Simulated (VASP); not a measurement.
Crystal: ScF3.

```
CELL_PARAMETERS angstrom
4.01245 0.00000 0.00000
0.00000 4.01245 0.00000
0.00000 0.00000 4.01245
ATOMIC_POSITIONS crystal
Sc 0.00000 0.00000 0.00000
F 0.00000 0.00000 0.50000
F 0.00000 0.50000 0.00000
F 0.50000 0.00000 0.00000
```

```yaml
Program: VASP 6.6.1
Task: relaxation of cell and atoms
Functional: BLYP
Potentials_or_basis: VASP PAW PBE potentials, release 64 (Sc_sv, F)
Cutoff: 600 eV
k_mesh: 7 × 7 × 7
Occupations: fermi-dirac, width 0.05 eV
Spin: no spin polarisation
```

At the start: pressure 6.0 GPa; volume 16.15 Å³/atom.

How do energy, volume and symmetry change on relaxing?

Over 3 steps the energy falls by 18.0 meV/atom and the volume is 17.16 Å³/atom (+6.3 %); space group Pm-3m (No. 221, to 0.05 Å).

Step by step:
| step | energy change (eV) | largest force (eV/Å) | pressure (GPa) | volume (Å³) |
| --- | --- | --- | --- | --- |
| 1 | 0.0000 | 0.0000 | 5.99 | 64.60 |
| 2 | -0.0600 | 0.0000 | -2.11 | 70.41 |
| 3 | -0.0718 | 0.0000 | -0.02 | 68.64 |

Final structure:
```cif
data_structure
_symmetry_space_group_name_H-M 'P 1'
_symmetry_Int_Tables_number 1
_cell_length_a 4.0944
_cell_length_b 4.0944
_cell_length_c 4.0944
_cell_angle_alpha 90.000
_cell_angle_beta 90.000
_cell_angle_gamma 90.000
_cell_volume 68.64
loop_
_atom_site_label
_atom_site_type_symbol
_atom_site_fract_x
_atom_site_fract_y
_atom_site_fract_z
_atom_site_occupancy
Sc1 Sc 0.00000 0.00000 0.00000 1
F1 F 0.00000 0.00000 0.50000 1
F2 F 0.00000 0.50000 0.00000 1
F3 F 0.50000 0.00000 0.00000 1
```

Caveat: the PAW data sets were made with another functional, which shifts forces and pressure a little.

The BLYP cell relaxation behind this (4 atoms in its input) took 45 s of wall time on one MPI rank of Intel Xeon 6975P-C (Granite Rapids). Launch command: `mpirun -np 1 vasp_std > vasp.out`. The host was shared with other jobs.
